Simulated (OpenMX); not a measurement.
MgTe:

```
Te Mg
1.0
     0.00000    3.23200    3.23200
     3.23200    0.00000    3.23200
     3.23200    3.23200    0.00000
Te Mg
1 1
Direct
  0.25492 0.24451 0.24030
  0.00808 0.98739 0.99791
```

The cell comes from a database or a generator and needn't be the stable form of this composition.

The cell isn't the ideal one: atoms moved at random, drawn with an rms of 0.05 Å.

Base run:

- Program: OpenMX 3.8.5
- Functional: PBE
- Potentials or basis: OpenMX 2013 PBE set, Te7.0-s3p2d2, Mg7.0-s3p2, grid cutoff 500 Ry
- k mesh: 7 × 7 × 7
- Occupations: fermi-dirac, width 0.05 eV
- Spin: no spin polarisation

Its results: band gap on the k mesh 2.55 eV, direct; pressure 2.4 GPa; largest force 0.172 eV/Å.

After a change of settings the same cell gave: band gap on the k mesh 2.69 eV, direct; pressure 0.7 GPa; largest force 0.153 eV/Å. Which change was it?
A. potentials or basis from OpenMX 2013 PBE set, Te7.0-s3p2d2, Mg7.0-s3p2, grid cutoff 500 Ry to OpenMX 2013 PBE set, Te7.0-s3p2d2f1, Mg7.0-s3p2d1, grid cutoff 500 Ry; k mesh from 7 × 7 × 7 to 5 × 5 × 5
B. potentials or basis from OpenMX 2013 PBE set, Te7.0-s3p2d2, Mg7.0-s3p2, grid cutoff 500 Ry to OpenMX 2013 PBE set, Te7.0-s3p2d2f1, Mg7.0-s3p2d1, grid cutoff 500 Ry; k mesh from 7 × 7 × 7 to 11 × 11 × 11
C. potentials or basis from OpenMX 2013 PBE set, Te7.0-s3p2d2, Mg7.0-s3p2, grid cutoff 500 Ry to OpenMX 2013 PBE set, Te7.0-s3p3d2f1, Mg7.0-s3p2d2, grid cutoff 500 Ry
D. potentials or basis from OpenMX 2013 PBE set, Te7.0-s3p2d2, Mg7.0-s3p2, grid cutoff 500 Ry to OpenMX 2013 PBE set, Te7.0-s3p2d2f1, Mg7.0-s3p2d1, grid cutoff 500 Ry

C.

Caveats: spin-orbit coupling is left out, which moves the levels of the heavy elements; an odd mesh through Γ misses points on the zone boundary, where band edges often lie; the basis of atomic orbitals isn't converged, which shifts pressures, moduli and gaps.

Cost: 6 timed runs behind this (PBE single point; inputs of 2 atoms) took 33 to 87 s of wall time each (median 51 s), on one thread of Arm Neoverse V1. Launch command: `openmx MgTe.dat -nt 1 > MgTe.std`. The hosts were shared, so the times are rough.
